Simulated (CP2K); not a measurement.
Runs of CP2K 2026.2 on CuO. The typed cell holds 4 atoms: a = 2.880 Å, b = 2.880 Å, c = 5.176 Å, α = 89.81°, β = 89.81°, γ = 89.22°. The cell comes from a database or a generator and needn't be the stable form of this composition.

```csv
level,cutoff of the non-local correlation (Ry),gap on the mesh (eV),pressure (GPa),largest force (eV/Å)
PBEsol,-,none,1.7,0.03
PBE,-,none,8.8,0.02
RPBE,-,none,(b),0.02
PW91,-,none,(a),0.04
LDA,-,none,-2.9,0.02
optB88-vdW,300,none,8.5,0.04
```

Alike in all rows: task atomic charges; potentials or basis POTENTIAL_UZH Cu GTH-PBE-q11, O GTH-PBE-q6; TZVP-MOLOPT-PBE-GTH basis; no spin polarisation; cell as given; k mesh 9 × 9 × 5; smearing fermi-dirac 0.05 eV.

Task: Fill in the values left out.

Result: (a) 8.2; (b) 12.9.

Caveats: the basis of atomic orbitals isn't converged, which shifts pressures, moduli and gaps; the run has no spin polarisation; semilocal functionals often make such compounds metallic where correlation or magnetic order opens a gap, which also shifts bond lengths; the potentials were made for another functional, which shifts forces and pressure (some runs).

A gap of «none» marks a metal or a gap under the smearing width.

Run times: 6 timed runs behind this (inputs of 4 atoms) took 4.2 to 6 min of wall time each (median 5.5 min), on 2 MPI ranks of Intel Xeon Platinum 8488C (Sapphire Rapids). Launch command: `OMP_NUM_THREADS=1 mpirun -n 2 cp2k.psmp -i cuo_charges.inp -o cuo_charges.out`. The hosts were shared with other jobs.
